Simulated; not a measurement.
Ideal shear of a crystal plane in Ti2O3

Theory: DFT PBEsol, scalar-relativistic, plane waves, PAW. The runs took a 420 eV cutoff, a Γ-centred 7×11×3 mesh and Gaussian smearing (0.03 eV). No spin polarisation. Energies are free energies at this smearing, counted from the undisturbed cell; pressure is positive in compression.

The starting cell (relaxed at this level; this form isn't the usual structure):

```
Ti O
1.0
    -5.06064    0.00000    0.00746
     0.00000   -2.95324    0.00000
     2.14932    0.00000   14.33051
Ti O
8 12
Direct
  0.17136 0.75000 0.20111
  0.67136 0.75000 0.70111
  0.74239 0.75000 0.88298
  0.24239 0.75000 0.38298
  0.75761 0.25000 0.36102
  0.25761 0.25000 0.86102
  0.32864 0.25000 0.04289
  0.82864 0.25000 0.54289
  0.36349 0.25000 0.29428
  0.86349 0.25000 0.79428
  0.03752 0.25000 0.12408
  0.53752 0.25000 0.62408
  0.90025 0.75000 0.28694
  0.40025 0.75000 0.78694
  0.59975 0.25000 0.95706
  0.09975 0.25000 0.45706
  0.46248 0.75000 0.11992
  0.96248 0.75000 0.61992
  0.13651 0.75000 0.94972
  0.63651 0.75000 0.44972
```

The cut lies on the cell's a–b face, a (0 0 1) plane (indices in the standard cell, whose axes needn't be the Cartesian ones shown) of area 14.95 Å², between layers 1.23 Å apart. Vector c is tilted by f times 0·a + 1·b (length 2.953 Å) with the atoms' Cartesian places fixed: one unrelaxed fault a cell. The traction is dγ/du, the slope of γ against the slip u in Å. Some rows repeat others by symmetry and weren't run.

```csv
f,γ (mJ/m²),traction (GPa)
0.0000,0,0.0
0.1000,179,12.4
0.2000,732,24.6
0.3000,1569,30.4
0.4000,2388,22.3
0.5000,2741,0.0
0.6000,2388,-22.3
0.7000,1569,-30.4
0.8000,732,-24.6
0.9000,179,-12.4
```

Question: Read off the first barrier and the stress needed to climb it, and compare with Frenkel's sinusoid.

Answer: The first sampled maximum lies at f = 0.500, a slip of 1.48 Å, with γ ≈ 2741 mJ/m², which stands in for the unstable fault energy γ_us, and the steepest sampled slope before it is 30.4 GPa. A sinusoid γ = γ_us sin²(πu/λ) with its maximum there has λ = 2.95 Å and a largest slope πγ_us/λ = 29.2 GPa (1 mJ/m² per Å = 0.01 GPa). The stand-in is too high: the stress and forces give a traction of 73.9 GPa across the line at this point, so it is no saddle, and slip that bends off the line crosses lower.

Question: Is there a metastable fault on this line?

Answer: Apart from points where γ returns to about zero, no local minimum shows among the samples, so at this sampling the line offers no fault for a dislocation to split on; a fault can still lie off the line.

The cut is rigid; relaxing the faces lowers these energies and usually the stresses.

The gap closes along the scan, which can put kinks into the curve.

Cost: 6 runs of about 9.7 core-minutes in all, on AMD EPYC 9R45 (Zen 5) (shared hosts).